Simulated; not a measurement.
**Calculated gradients around a point defect for ScF3 with Sn replacing Sc**

Defect: Sn replacing Sc, cell charge +1, 32 atoms; a supercell of ScF3 (space group R-3c) built from an entry of the Crystallography Open Database (COD; perhaps a calculated or model structure), with all atoms left at the host's positions.

Space group R-3:H (No. 148); a = 10.4889, c = 14.1092 Å, γ = 120.00°.

```csv
site,Wyckoff,site symmetry,x,y,z
Sn,3b,-3.,0.0000,0.0000,0.5000
Sc2,9d,-1,0.8333,0.1667,0.1667
Sc5,3a,-3.,0.0000,0.0000,0.0000
Sc6,9e,-1,0.1667,0.8333,0.3333
F9,18f,1,0.8333,0.9678,0.4167
F10,18f,1,0.0000,0.8012,0.7500
F11,18f,1,0.8333,0.4678,0.4167
F12,18f,1,0.3333,0.9678,0.4167
```

One atom of each set is listed; the run and its k-mesh use a cell of 32 atoms with edges of 7.67, 7.67, 7.67 Å.

Level of theory: DFT, PBE, plane waves and PAW, scalar-relativistic, 420 eV cutoff, Γ-centred 3×3×3 k-points, Fermi–Dirac smearing 0.01 eV, cell charge +1.

C_Q = eQV_zz/h, which is 24.18 MHz for Q = 1 b and V_zz = 10²¹ V/m²; η = (V_xx − V_yy)/V_zz.

Moments used: Q(45Sc) = -220.0 mb. A dash for C_Q marks nuclei without such a moment.

The last gradient column comes from a run on the pure host: its own cell of 8 atoms at the same lattice, PBE, 8×8×8 k-points, atoms as given. Small differences can come from the two k-meshes. The host run has forces up to 0.3 eV/Å, so its positions are off equilibrium and its gradients hang on them. Its pressure is 8 GPa.

(1) List the sites by distance from the defect with their parameters.

## Answers

(1) The run is not spin-polarised.

```
site  atoms alike  distance (Å)  V_zz (10²¹ V/m²)     η  C_Q (MHz)  V_zz (η) in the pure host
  Sn            1          0.00             -2.13  0.00          –            Sc -0.89 (0.00)
  F9            6          1.99             13.42  0.10          –                5.01 (0.16)
 Sc6            3          3.83              2.52  0.41      -13.4               -0.89 (0.00)
 F12            6          3.86              4.99  0.24          –                5.01 (0.16)
 F10            6          4.10              5.01  0.27          –                5.01 (0.16)
 F11            6          5.08              4.95  0.18          –                5.01 (0.16)
 Sc2            3          5.24             -1.00  0.44       5.34               -0.89 (0.00)
 Sc5            1          6.50             -0.88  0.00       4.70               -0.89 (0.00)
```

Against the pure host, among the host's own atoms, the gradient tensor moves most on F9 at 1.99 Å, by 8.78 along its most changed direction (V_zz from 5.01 to 13.42); on Sc5, the farthest listed (6.50 Å), it moves by 0.00. On Sc6 the largest value lies along another axis than in the host, so the two V_zz can't be compared directly.

The impurity has 6 F at 1.99 Å. Its isomer shift, from the density at the nucleus and a line fitted to measured compounds (rms miss 0.12 mm/s), is -0.48 mm/s against SnO₂, with ΔE_Q = 0.18 mm/s.

The defect repeats with the cell of 32 atoms, so it feels its images. Sc6, F10, Sc2 and Sc5 lie about as near to a second image as to the first, so V_zz and η there (zeros too) aren't those beside a lone defect. A uniform background compensates the cell's charge. Without spin–orbit coupling (the program notes it for Sn) the gradients can shift by some per cent, and by up to a factor of two, as the program warns. The cell keeps the host's lattice, and with the defect in it the PBE pressure is 8 GPa (in a charged cell this depends on the convention for the mean potential). The neighbours have not yet relaxed around the defect (largest force 1.1 eV/Å), and relaxing can change the values around it severalfold.

Timing: of two timed runs behind this (inputs of 8 to 32 atoms), the shorter took 20 s of wall time and the longer 2.6 min, on one thread of AMD EPYC (Zen 3) or Arm Neoverse V1. Launch command: `dft run input.yaml --threads 1 --pin off --max-ram 3072MiB --backend cpu --events-out ev --progress --plain --runs-dir out`. The machines were shared with other jobs. The program was a development build.
